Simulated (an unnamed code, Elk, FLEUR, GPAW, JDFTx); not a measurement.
**TiC: energy against volume and a worked fit**

Space group Fm-3m (No. 225). a = 4.331 Å, b = 4.331 Å, c = 4.331 Å, α = 90.00°, β = 90.00°, γ = 90.00°
```json
{"atom": "Ti", "site": "4a", "symmetry": "m-3m", "x": "0.0000", "y": "0.0000", "z": "0.0000"}
{"atom": "C", "site": "4b", "symmetry": "m-3m", "x": "0.5000", "y": "0.0000", "z": "0.0000"}
```

The cell is a database's computed one, not the measured one.

The cell was scaled at fixed shape and fractions and run with JDFTx, PseudoDojo-SR-LDA-0.4.1-standard with smoothed tails, cutoff 1143 eV; LDA, k mesh 11 × 11 × 11 on the cell of 2 atoms, fermi-dirac occupations of 0.05 eV, no spin polarisation, no spin-orbit coupling. Energies are those that the program minimises, any entropy of the smearing included. For a metal such a mesh isn't converged to the digits shown.

```csv
V (Å³/atom),energy over the lowest row (meV/atom)
9.5485,1.34
9.7516,0.00
9.9548,?
10.1580,18.40
10.3611,36.76
10.5643,60.43
10.7674,88.88
```

Question: Fit the third-order Birch-Murnaghan form, give V0, B0 and B′, and predict the energy left open.

Answer: With y = (V0/V)^(2/3), E = E0 + (9 V0 B0/16) [(y - 1)³ B′ + (y - 1)² (6 - 4y)]. Least squares through the rows shown give V0 = 9.6850 Å³/atom, E0 = -0.40 meV, B0 = 282.5 GPa (1 eV/Å³ = 160.218 GPa) and B′ = 4.01, with a largest miss of 0.03 meV. At V = 9.9548 the form with these constants gives 5.93 meV; the run gave 5.93 meV an atom. Other set-ups at this level, from all their volumes (Å³/atom, GPa): Elk, all-electron APW+lo, large basis: V0 9.676, B0 283; FLEUR, all-electron, FLAPW: V0 9.668, B0 282.9; GPAW, the program's PAW data sets (release 1.2.1) made for this functional: V0 9.723, B0 282.7; the unnamed code, all-electron LAPW, scalar-relativistic: V0 9.675, B0 282.9. Measured volume: 10.13 Å³/atom (a printed reference work), so the fit lies -4.4 % from it. The runs are for a static lattice.

Wall times with 2 atoms in the input, where recorded: LDA equation of state in the unnamed code, 47 s on one thread of Arm Neoverse V2. The hosts were shared with other jobs. The unnamed code was a development build.
